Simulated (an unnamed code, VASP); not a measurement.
# Two plane-wave programs on MoSe2

INCAR

```
SYSTEM = MoSe2
PREC     = Accurate       ! precision mode
ENCUT    = 520            ! plane-wave cutoff, eV
EDIFF    = 1E-6           ! SCF threshold, eV
ISMEAR   = 0              ! smearing method
SIGMA    = 0.012          ! smearing width, eV
LREAL    = .False.        ! projectors in reciprocal space
LASPH    = .True.         ! aspherical terms in the spheres
NELM     = 80             ! most SCF steps
ALGO     = Normal         ! electronic algorithm
ISIF     = 2              ! what is computed and relaxed
LWAVE    = .False.        ! write WAVECAR
LCHARG   = .True.         ! write CHGCAR
GGA      = PE             ! functional
LELF     = .True.         ! ELF
LVHAR    = .True.       
NBANDS   = 35             ! bands
```

Contents of KPOINTS:

```
Automatic mesh
0
Gamma
  9 9 2
  0 0 0
```

POSCAR

```
MoSe2
1.0
    3.2880000000      0.0000000000      0.0000000000
   -1.6440000000      2.8474915276      0.0000000000
    0.0000000000      0.0000000000     12.9000000000
Mo Se
2 4
Direct
    0.6666666667      0.3333333333      0.7500000000
    0.3333333333      0.6666666667      0.2500000000
    0.6666666667      0.3333333333      0.3750000000
    0.3333333333      0.6666666667      0.8750000000
    0.6666666667      0.3333333333      0.1250000000
    0.3333333333      0.6666666667      0.6250000000
```

input.yaml

```yaml
crystal:
  lattice:
    - [3.288, 0.0, 0.0]
    - [-1.644, 2.8474915276, 0.0]
    - [0.0, 0.0, 12.9]
  atoms:
    - { symbol: Mo, position: [0.6666666667, 0.3333333333, 0.75] }
    - { symbol: Mo, position: [0.3333333333, 0.6666666667, 0.25] }
    - { symbol: Se, position: [0.6666666667, 0.3333333333, 0.375] }
    - { symbol: Se, position: [0.3333333333, 0.6666666667, 0.875] }
    - { symbol: Se, position: [0.6666666667, 0.3333333333, 0.125] }
    - { symbol: Se, position: [0.3333333333, 0.6666666667, 0.625] }
hamiltonian:
  xc: pbe
  pseudopotentials: { kind: paw }
kpoints:
  mp_grid: { grid: [9, 9, 2] }
scf:
  occupations: { method: gaussian, width: 0.012 }
output:
  forces: true
  stress: true
  eigenvalues: true
  write_density: true
  write_potential: true
  elf: true
  volumetric_format: npy
```

Alike in both runs: task single point; functional PBE; k mesh 9 × 9 × 2; occupations gaussian, width 0.012 eV; no spin polarisation.

|  | VASP | unnamed code |
| --- | --- | --- |
| version | VASP 6.6.1 | unnamed code |
| potentials or method | VASP PAW PBE potentials, release 64 (Mo_sv, Se) | unnamed-code PAW |
| plane-wave cutoff (eV) | 520 | 420 |
| valence electrons in the cell | 52 | 92 |

```csv
,VASP,unnamed code,unnamed code less VASP
gap on the k mesh at the Fermi level (eV),0.88,0.89,+0.008
least direct gap on the mesh (eV),1.38,1.38,0.000
pressure (GPa),8.3,8.0,-0.29
largest component of the traceless stress (GPa),3.68,3.62,-0.066
rms of the force components (eV/Å),0.540,0.520,-0.0202
```

Atom by atom the forces differ by 0.020 eV/Å (rms over components). With one functional, cell and mesh, what is left measures potentials, basis and numerics. The two sets of potentials don't hold the same shells in valence.

Caveats: the cell's inner coordinates are idealised or old, which leaves forces on the atoms; this functional lacks dispersion, which binds the layers, so the pressure and a relaxed spacing across them are unreliable; an odd mesh through Γ misses points on the zone boundary, where band edges often lie (VASP); odd divisions of the mesh miss points on the zone boundary, where band edges often lie, so the gap on the mesh can be too wide (unnamed code). PBE gaps usually lie below the measured ones, often by a third to a half.

Time and hardware:

|  | VASP | unnamed code |
| --- | --- | --- |
| wall time | not given | 11 s |
| run on | 1 core | 2 threads |
| processor | Intel Xeon 6975P-C (Granite Rapids) | Intel Xeon at 2.5 GHz (Skylake/Cascade Lake) |
| launch command | `mpirun -np 1 vasp_std > vasp.out` | `dft run input.yaml --threads 2 --pin off --max-ram 5632MiB --backend cpu --events-out ev --progress --plain --runs-dir out` |

Each time is that of a single run on a host shared with other jobs, which can slow it. A run may also have computed things that aren't shown. The unnamed code was a development build.
